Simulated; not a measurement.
# Ga (C2/c): a series of runs, part 2 of 3

## (3) Relaxation of cell and atoms, PBEsol+D4

The input, input.yaml:

```yaml
crystal:
  lattice:
    - [1.383, -4.0265, 0.0]
    - [1.383, 4.0265, 0.0]
    - [-0.1174474948, 0.0, 3.3299294416]
  atoms:
    - { symbol: Ga, position: [0.131, 0.869, 0.75] }
    - { symbol: Ga, position: [0.869, 0.131, 0.25] }
hamiltonian:
  xc: pbesol
  pseudopotentials: { kind: paw }
  dispersion: d4
kpoints:
  mp_grid: { grid: [10, 10, 8] }
scf:
  occupations: { method: fermi_dirac, width: 0.05 }
output:
  forces: true
  stress: true
  eigenvalues: true
  write_density: true
  write_potential: true
  elf: true
  volumetric_format: npy
relax:
  f_tol: 0.01
  max_steps: 40
  cell: { stress_tol: 0.05 }
```

Potentials or basis: built-in PAW.

Run with:

```bash
$ dft run input.yaml --threads 2 --pin off --max-ram 5632MiB --backend cpu --events-out ev --progress --plain --runs-dir out
```

What it wrote:

```text
Warning: RAYON_NUM_THREADS=2 ignored (pool sized by the plan → 2); use --threads N
Engine: dft, x86_64-unknown-linux-gnu
Pseudopotentials: kind: paw
Pseudopotential: Ga, paw, valence charge 13, recommended cutoff 420 eV (normal), Ga.paw
Functional definition: PBEsol
  exchange = pbesol_x
  correlation = pbesol_c
Crystal: 2 atoms, lattice volume = 37.086 Å³
Basis set: ecut = 420 eV, 721 PW (Γ), exchange–correlation on 60×60×48 points (8 copies of the dense FFT grid, shifted against one another)
Bands: 17, of which v1, the nominal top of the filled ones, is band 13 counted from 1 (12 counted from 0)
Symmetry: 4 space group operations
Space group: C2/c (ITA 15), of the structure as read, at distance tolerance 3.3e-5 Å
k-points: 227 of 800
Non-local potential: Ga, projectors of the file, l = 0: 2, l = 1: 2, l = 2: 3, l = 3: 1
PAW form: soft (Blöchl's): semilocal exchange-correlation on the pseudo side does not see the compensation charge
PAW frozen core: Ga, regenerated for the run's functional, and the local potential with it (the file was generated under x = pbe(κ = 0.804, μ = 0.2195149727645171), c = pbe(β = 0.06672455060314922))
PAW one-centre angular grid: Ga, 590 points (default); XC on 64 Gauss nodes
Initial density: superposition of atomic densities (neutral atoms: chi_scale 0, normalization atom), corrected by the library's trained network
Initial wavefunctions: pseudopotential atomic-orbital guess
Functional: x = pbesol(κ = 0.804, μ = 0.12345679012345678), c = pbesol(β = 0.046)
SCF iter   1: F=—  HF=-7486.941157 eV  |F-HF|=—  |Δ(HF+E_count)|=         —  Δρ=2.02e-3  dr2=1.21e-3  ethr=1.77e-3  ⟨swp⟩=5.6  Hψ=18343  notcnv=0
preconditioner: auto → Kerker (q_TF=auto, 2.571 Å⁻¹)  [metal: Δε(μ)=0.010 eV  Ē_g=17.148 eV  σ=0.050 eV  W_gap=0.05  n_scr=12 (ndim 8)  ℏωp=31.1 eV  f_vac=0.000  D(μ)=0.71/eV (n_scr^D=2)]
SCF iter   2: F=—  HF=-7486.939831 eV  |F-HF|=—  |Δ(HF+E_count)|=   1.33e-3  Δρ=1.04e-3  dr2=4.28e-4  ethr=4.64e-6  ⟨swp⟩=2.0  Hψ=8035  notcnv=0
SCF iter   3: F=—  HF=-7486.939785 eV  |F-HF|=—  |Δ(HF+E_count)|=   4.63e-5  Δρ=4.53e-4  dr2=1.19e-4  ethr=1.65e-6  ⟨swp⟩=1.0  Hψ=3869  notcnv=0
SCF iter   4: F=—  HF=-7486.939759 eV  |F-HF|=—  |Δ(HF+E_count)|=   2.55e-5  Δρ=1.02e-4  dr2=7.28e-6  ethr=4.58e-7  ⟨swp⟩=2.9  Hψ=6798  notcnv=0
SCF iter   5: F=—  HF=-7486.939755 eV  |F-HF|=—  |Δ(HF+E_count)|=   4.73e-6  Δρ=1.28e-4  dr2=2.86e-6  ethr=2.80e-8  ⟨swp⟩=2.0  Hψ=6798  notcnv=0
SCF iter   6: F=—  HF=-7486.939752 eV  |F-HF|=—  |Δ(HF+E_count)|=   2.15e-6  Δρ=1.58e-5  dr2=7.20e-8  ethr=3.85e-10  ⟨swp⟩=6.9  Hψ=25591  notcnv=0
SCF iter   7: F=-7486.939752 eV  HF=-7486.939752 eV  |F-HF|=2.92e-8  |Δ(HF+E_count)|=   8.43e-8  Δρ=1.07e-5  dr2=1.92e-8  ethr=2.77e-10  ⟨swp⟩=8.7  Hψ=26850  notcnv=0
SCF 1 converged in 7 iterations: F = -7486.939752 eV  dr2 = 1.92e-8
relax step   1: F+E_penalty+E_count = -7486.93975236 eV  Δ(F+E_penalty+E_count) = +0.000e0 eV  max|allowed force component| = 1.976e-1 eV/Å  Δτ_max = 0.0000 Å  P = -4.290 GPa  Ω = 37.086 Å³  (7 SCF iters, dr2 threshold 1.00e-7 eV, accepted)
Crystal: 2 atoms, lattice volume = 33.994 Å³
[... 77 lines left out ...]
Internal energy: -7486.991184 eV  (E = F + TS)
E sigma→0 (E₀):  -7486.992898 eV
Entropy (-TS):   -0.003427 eV (-1.713 meV/atom)
Fermi energy:    10.907653 eV
--- Per-component energies (eV) ---
  E_band       = -46.449416
  E_kinetic    = 232.034599
  E_local      = -3485.512069  (includes V_loc(G=0)·N_el)
  E_nonlocal   = 847.338785
  E_hartree    = 1645.216004
  E_xc         = -138.848548
  E_vxc        = -118.256397  (∫ρ·V_xc dr)
  E_paw        = -3893.112293  (= ΣΔE_a)
  E_vpaw       = -812.486118  (= ΣTr[D̂ρ^β])
  E_aug_tail   = -0.000228  (compensation charges beyond the density's cutoff)
  E_ewald      = -2695.226495
  E_disp       = -0.606894  (pairwise vdW)
  E_core_change = 1.725956  (= ΣΔE_core)
  E_smearing   = -0.003427  (= −TS)
  E_closure    = -0.000000  (closes the sum)
  Σ components = -7486.994611   (vs F -7486.994611, Δ=0.00e0)
--- Forces (eV/Å), atoms counted from 1 ---
  atom   1  Ga     0.00000000    -0.00093362     0.00000000
  atom   2  Ga     0.00000000     0.00093362    -0.00000000
  max |Σ_I F_I| component: 0.00e0 eV/Å
--- Stress (GPa, compression-positive) ---
       -0.001044      -0.000000      -0.005968
       -0.000000      -0.020535       0.000000
       -0.005968       0.000000      -0.016478
  P = ⅓ Tr σ = -0.0127 GPa (-0.127 kbar)
--- Band table (eV; the first three rows and the last of 227) ---
  k-point 0: bands = ["-4.4326", "-4.3923", "-4.3390", "-4.3245", "-4.0605", "-4.0424", "-3.9910", "-3.9907", "-3.9760", "-3.8134", "-1.0510", "8.2828", "9.2734", "13.4981", "17.3157", "19.7233", "20.8976"]
  k-point 1: bands = ["-4.4199", "-4.3937", "-4.3241", "-4.3025", "-4.0861", "-4.0791", "-3.9919", "-3.9592", "-3.9555", "-3.8443", "-0.8043", "8.5741", "9.1863", "11.6444", "19.8685", "19.9616", "20.5342"]
  k-point 2: bands = ["-4.4338", "-4.3313", "-4.3122", "-4.2381", "-4.1287", "-4.1285", "-4.0054", "-3.9257", "-3.9245", "-3.9142", "-0.0577", "7.6084", "9.4290", "10.8658", "17.6663", "17.8017", "20.6135"]
  k-point 226: bands = ["-4.3408", "-4.3408", "-4.2950", "-4.2950", "-4.0864", "-4.0864", "-3.9829", "-3.9829", "-3.9728", "-3.9728", "4.8909", "4.8909", "6.2123", "6.2123", "21.5822", "21.5822", "22.9530"]
--- Relaxed structure (7 steps of the walk, 7 accepted, 1 SCFs on fresh bases) ---
  F+E_penalty+E_count = -7486.99461114 eV   max|allowed force component| = 9.336e-4 eV/Å   (the final SCF, on the basis selected at the relaxed cell)
  cell:  # Å, volume = 34.4385 Å³
    - [1.3849194494156734, -3.9806523571168335, 0.009526594156911842]
    - [1.3849194494156734, 3.9806523571168335, 0.009526594156911863]
    - [-0.09467276462211921, 8.270607067981809e-18, 3.122808567072278]
  atoms:
    - { symbol: Ga, position: [0.1346891378210659, 0.8653108621789338, 0.7499999999999999] }
    - { symbol: Ga, position: [0.8653108621789338, 0.13468913782106587, 0.24999999999999994] }
```

v_z.tsv:

```text
# z_ang	v_es[eV]	v_tot[eV]
# format = dft-planar-average/11
# xc	pbesol
# density_cutoff_ev	1680
# datasets	Ga=:simpson_from_first_knot:soft:shift=-1252651
# lattice	1.384919449	-3.980652357	0.009526594
# lattice	1.384919449	3.980652357	0.009526594
# lattice	-0.094672765	0.000000000	3.122808567
# sites	2
# site	31	1.313914876	2.908351089	2.351633019
# site	31	1.361251258	-2.908351089	0.790228736
0.000000	6.700824e0	-3.571177e0
0.130177	6.605030e0	-3.729399e0
0.260354	6.320583e0	-4.183525e0
0.390530	5.970081e0	-4.748801e0
0.520707	5.687733e0	-5.218816e0
0.650884	5.508075e0	-5.521736e0
[... 16 lines left out ...]
2.863890	6.320583e0	-4.183525e0
2.994067	6.605030e0	-3.729399e0
```

Wall time 84 s (2 threads of Intel Xeon at 2.50GHz (Skylake/Cascade Lake), shared host); peak memory 0.46 GiB.

What came out:

| Quantity | Value |
| --- | --- |
| Free energy | -7486.9946 eV |
| Relaxed volume | 17.22 Å³/atom |
| Relaxed cell | a = 4.215 Å, b = 4.215 Å, c = 3.124 Å, α = 90.44°, β = 90.44°, γ = 141.63° |
| Space group after relaxing (to 0.05 Å) | C2/c (No. 15) |
| Energy gained by relaxing | 27.4 meV/atom |
| Ionic steps | 8 |
| Pressure after relaxing | 0.0 GPa |
| Band gap on the k mesh | none (metal or under the smearing width) |

The path:
```csv
step,energy change (eV),largest force (eV/Å),volume (Å³)
1,0.0000,0.1976,37.09
2,-0.0485,0.1148,33.99
3,-0.0538,0.0127,34.33
4,-0.0542,0.0573,34.39
5,-0.0555,0.0018,34.45
6,-0.0556,0.0023,34.45
7,-0.0556,0.0010,34.44
8,-0.0549,0.0009,34.44
```

Final structure:
```yaml
crystal:
  lattice:
    - [1.38492, -3.98065, 0.00953]
    - [1.38492, 3.98065, 0.00953]
    - [-0.09467, 0.00000, 3.12281]
  atoms:
    - { symbol: Ga, position: [0.13469, 0.86531, 0.75000] }
    - { symbol: Ga, position: [0.86531, 0.13469, 0.25000] }
```

Caveat: the plane-wave basis is chosen anew once the cell has moved, so the energies of steps on either side of that aren't comparable; pairwise dispersion overbinds metals, which lowers pressure and volume; the PAW data sets come from PBE, with cores solved anew for the run's functional, which leaves a small shift of forces and pressure.

## (4) Relaxation of cell and atoms, RPBE+D3(BJ)

input.yaml: that of step 3 with these lines changed.

```diff
@@ -9,5 +9,5 @@
 hamiltonian:
-  xc: pbesol
+  xc: rpbe
   pseudopotentials: { kind: paw }
-  dispersion: d4
+  dispersion: d3bj
 kpoints:
```

Run with:

```bash
$ dft run input.yaml --threads 2 --pin off --max-ram 5632MiB --backend cpu --events-out ev --progress --plain --runs-dir out
```

Run time: 95 s. Hardware: 2 threads of Intel Xeon at 2.50GHz (Skylake/Cascade Lake), shared host; peak memory 0.46 GiB.

It converged, with:

* Free energy: -7580.9635 eV
* Relaxed volume: 14.98 Å³/atom
* Relaxed cell: a = 4.123 Å, b = 4.123 Å, c = 2.925 Å, α = 90.00°, β = 90.00°, γ = 142.94°
* Space group after relaxing (to 0.05 Å): Cmcm (No. 63)
* Energy gained by relaxing: 210.1 meV/atom
* Ionic steps: 9
* Pressure after relaxing: 0.0 GPa
* Band gap on the k mesh: none (metal or under the smearing width)

Step by step:
```
step  energy change (eV)  largest force (eV/Å)  volume (Å³)
   1              0.0000                0.3016        37.09
   2             -0.3066                0.1677        33.03
   3             -0.4106                0.0815        30.14
   4             -0.4191                0.0100        29.75
   5             -0.4213                0.0110        29.98
   6             -0.4229                0.0029        29.98
   7             -0.4231                0.0021        29.97
   8             -0.4231                0.0013        29.96
   9             -0.4203                0.0012        29.96
```

Final structure:
```
Ga
1.0
     1.31009   -3.90882    0.02387
     1.31009    3.90882    0.02387
    -0.05378    0.00000    2.92438
Ga
2
Direct
  0.13339 0.86661 0.75000
  0.86661 0.13339 0.25000
```

Levels at points of the mesh, in eV from the Fermi level:
```csv
k point,band 10,band 11,band 12,band 13,band 14,band 15,band 16,band 17
"(0.00, 0.00, 0.00)",-14.95,-13.26,-3.67,-2.03,3.37,7.36,10.03,11.17
"(0.00, 0.00, -0.50)",-15.04,-8.61,-8.61,1.33,1.33,2.26,2.26,13.47
"(0.00, -0.50, 0.00)",-14.99,-7.09,-6.53,-2.60,-0.45,7.09,8.58,9.65
"(0.00, -0.50, -0.50)",-14.98,-3.13,-3.13,-1.56,-1.56,1.88,1.89,4.58
"(-0.50, -0.50, 0.00)",-15.02,-11.09,-10.22,5.81,6.83,7.74,8.17,8.33
"(-0.50, -0.50, -0.50)",-15.12,-6.37,-6.37,-5.46,-5.46,12.36,12.36,12.48
```

Caveat: the volume moved by over 15 %; the plane-wave basis is chosen anew once the cell has moved, so the energies of steps on either side of that aren't comparable; the volume moved by -19 % from the deposited cell, more than functionals usually miss; pairwise dispersion overbinds metals, which lowers pressure and volume; the PAW data sets come from PBE, with cores solved anew for the run's functional, which leaves a small shift of forces and pressure.

## (5) Relaxation of cell and atoms, RPBE+D4

input.yaml: that of step 4 with these lines changed.

```diff
@@ -11,3 +11,3 @@
   pseudopotentials: { kind: paw }
-  dispersion: d3bj
+  dispersion: d4
 kpoints:
```

Run with:

```bash
$ dft run input.yaml --threads 2 --pin off --max-ram 5632MiB --backend cpu --events-out ev --progress --plain --runs-dir out
```

Wall time 78 s (2 threads of Intel Xeon at 2.50GHz (Skylake/Cascade Lake), shared host); peak memory 0.46 GiB.

The run converged. Its results:

| Item | Value |
| --- | --- |
| Free energy | -7578.9897 eV |
| Relaxed volume | 17.31 Å³/atom |
| Relaxed cell | a = 4.230 Å, b = 4.230 Å, c = 3.127 Å, α = 90.41°, β = 90.41°, γ = 141.79° |
| Space group after relaxing (to 0.05 Å) | C2/c (No. 15) |
| Energy gained by relaxing | 24.0 meV/atom |
| Ionic steps | 7 |
| Pressure after relaxing | 0.0 GPa |
| Band gap on the k mesh | none (metal or under the smearing width) |

Step by step:
| step | energy change (eV) | largest force (eV/Å) | volume (Å³) |
| --- | --- | --- | --- |
| 1 | 0.0000 | 0.1881 | 37.09 |
| 2 | -0.0421 | 0.1397 | 34.22 |
| 3 | -0.0480 | 0.0134 | 34.45 |
| 4 | -0.0481 | 0.0273 | 34.52 |
| 5 | -0.0489 | 0.0001 | 34.64 |
| 6 | -0.0490 | 0.0008 | 34.61 |
| 7 | -0.0479 | 0.0007 | 34.61 |

Final structure:
```yaml
crystal:
  lattice:
    - [1.38464, -3.99733, 0.01038]
    - [1.38464, 3.99733, 0.01038]
    - [-0.09258, 0.00000, 3.12591]
  atoms:
    - { symbol: Ga, position: [0.13416, 0.86584, 0.75000] }
    - { symbol: Ga, position: [0.86584, 0.13416, 0.25000] }
```

Levels at points of the mesh, in eV from the Fermi level:
| k point | band 9 | band 10 | band 11 | band 12 | band 13 | band 14 | band 15 | band 16 | band 17 |
| --- | --- | --- | --- | --- | --- | --- | --- | --- | --- |
| (0.00, 0.00, 0.00) | -14.94 | -14.78 | -11.92 | -2.68 | -1.67 | 2.62 | 6.36 | 8.90 | 10.01 |
| (0.00, 0.00, -0.50) | -14.86 | -14.86 | -7.94 | -7.94 | 1.59 | 1.59 | 2.45 | 2.45 | 11.61 |
| (0.00, -0.50, 0.00) | -14.84 | -14.82 | -6.67 | -5.74 | -1.98 | -0.28 | 6.70 | 7.14 | 9.28 |
| (0.00, -0.50, -0.50) | -14.81 | -14.81 | -3.05 | -2.95 | -1.81 | -1.61 | 1.71 | 2.07 | 4.19 |
| (-0.50, -0.50, 0.00) | -14.89 | -14.84 | -9.88 | -9.05 | 4.88 | 5.85 | 6.82 | 7.14 | 7.22 |
| (-0.50, -0.50, -0.50) | -14.93 | -14.93 | -5.99 | -5.99 | -4.71 | -4.71 | 10.75 | 10.75 | 11.97 |

Caveat: the plane-wave basis is chosen anew once the cell has moved, so the energies of steps on either side of that aren't comparable; pairwise dispersion overbinds metals, which lowers pressure and volume; the PAW data sets come from PBE, with cores solved anew for the run's functional, which leaves a small shift of forces and pressure.

(Continued in part 3 of 3.)
